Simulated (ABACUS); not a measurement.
Crystal: ScGa3.

```
CELL_PARAMETERS angstrom
4.09500 0.00000 0.00000
0.00000 4.09500 0.00000
0.00000 0.00000 4.09500
ATOMIC_POSITIONS crystal
Ga 0.50000 0.50000 0.00000
Ga 0.50000 0.00000 0.50000
Ga 0.00000 0.50000 0.50000
Sc 0.00000 0.00000 0.00000
```

* Program: ABACUS 3.10.1
* Task: single point
* Functional: PBE
* Potentials or basis: PseudoDojo NC SR 0.4.1 PBE standard
* Cutoff: 1102 eV
* Density cutoff: 4408 eV
* Basis: plane waves
* k mesh: 7 × 7 × 7
* Occupations: fermi-dirac, width 0.05 eV
* Spin: no spin polarisation

On this cell: pressure 1.5 GPa; largest force zero by symmetry; band gap on the k mesh none (metal or under the smearing width).

The same run follows on a disturbed copy (atoms moved at random, drawn with an rms of 0.05 Å):

```xyz
4
Lattice="4.0950 0.0000 0.0000 0.0000 4.0950 0.0000 0.0000 0.0000 4.0950" Properties=species:S:1:pos:R:3 pbc="T T T"
Ga    2.0289    2.0293   -0.0213
Ga    2.0873    0.0008    2.0521
Ga    0.0334    2.0367    2.0680
Sc   -0.0137   -0.0095    0.0338
```

Task: What changes?

Result: The energy (extrapolated to zero smearing) moves by +2.7 meV/atom; pressure 1.6 GPa; largest force 0.230 eV/Å; band gap on the k mesh none (metal or under the smearing width).

Forces on the atoms (eV/Å):
```
Ga   0.081  0.063  0.109
Ga  -0.182 -0.052  0.056
Ga  -0.071  0.030 -0.017
Sc   0.172 -0.040 -0.148
```

Stress tensor (GPa, compression positive):
```
 1.61 -0.01 -0.02
-0.01  1.50  0.01
-0.02  0.01  1.65
```

Caveats: there are fewer bands than atomic start orbitals, so a level may be missed at k points of high symmetry.

Of two timed runs behind this (PBE single point; inputs of 4 atoms), the shorter took 21 s of wall time and the longer 2.4 min, on 4 MPI ranks of Intel Xeon Platinum 8259CL (Skylake/Cascade Lake). Launch command: `OMP_NUM_THREADS=1 mpirun -np 4 abacus > log`. The hosts were shared with other jobs, which can slow a run.
